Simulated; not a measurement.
Write the native input for the program that does the following.

| Property | Result |
| --- | --- |
| Task | relaxation of cell and atoms |
| Functional | exchange-only PBE |
| Potentials or basis | built-in PAW |
| Cutoff | 420 eV (not typed: the program's choice for these potentials) |
| k mesh | 7 × 7 × 7 |
| Occupations | fixed |
| Spin | no spin polarisation |

The system is MgTe.

```xyz
2
Lattice="4.5707 0.0000 0.0000 2.2854 3.9584 0.0000 2.2854 1.3195 3.7320" Properties=species:S:1:pos:R:3 pbc="T T T"
Te    2.2854    1.3195    0.9330
Mg    0.0000    0.0000    0.0000
```

The cell comes from a database or a generator and needn't be the stable form of this composition.

One way to write it, as run:

input.yaml

```yaml
crystal:
  lattice:
    - [4.57073657, 0.0, 0.0]
    - [2.285368285, 3.9583739836, 0.0]
    - [2.285368285, 1.3194579945, 3.7319907817]
  atoms:
    - { symbol: Te, position: [0.25, 0.25, 0.25] }
    - { symbol: Mg, position: [0.0, 0.0, 0.0] }
hamiltonian:
  xc: { exchange: pbe, correlation: none }
  pseudopotentials: { kind: paw }
kpoints:
  mp_grid: { grid: [7, 7, 7] }
scf:
  occupations: { method: fixed }
output:
  forces: true
  stress: true
relax:
  f_tol: 0.01
  max_steps: 40
  cell: { stress_tol: 0.05 }
```

Potentials or basis: built-in PAW.

Launch:

```bash
$ dft run input.yaml --threads 2 --pin off --max-ram 5120MiB --backend cpu --events-out ev --progress --plain --runs-dir out
```

Results of the run:

```yaml
Relaxed_volume: 39.01 Å³/atom
Relaxed_cell: a = 4.796 Å, b = 4.796 Å, c = 4.796 Å, α = 60.00°, β = 60.00°, γ = 60.00°
Space_group_after_relaxing_to_0.05_Å: F-43m (No. 216)
Energy_gained_by_relaxing: 71.8 meV/atom
Ionic_steps: 4
Pressure_after_relaxing: 0.0 GPa
Band_gap_on_the_k_mesh: 1.88 eV
```

Caveat: the volume moved by over 15 %; odd divisions of the mesh miss points on the zone boundary, where band edges often lie, so the gap on the mesh can be too wide; the plane-wave basis is chosen anew once the cell has moved, so the energies of steps on either side of that aren't comparable; spin-orbit coupling is left out, which moves the levels of the heavy elements; the PAW data sets come from PBE, with cores solved anew for the run's functional, which leaves a small shift of forces and pressure.

It took 4.3 s on 2 threads of Arm Neoverse V1 (shared host), peak memory 0.35 GiB.
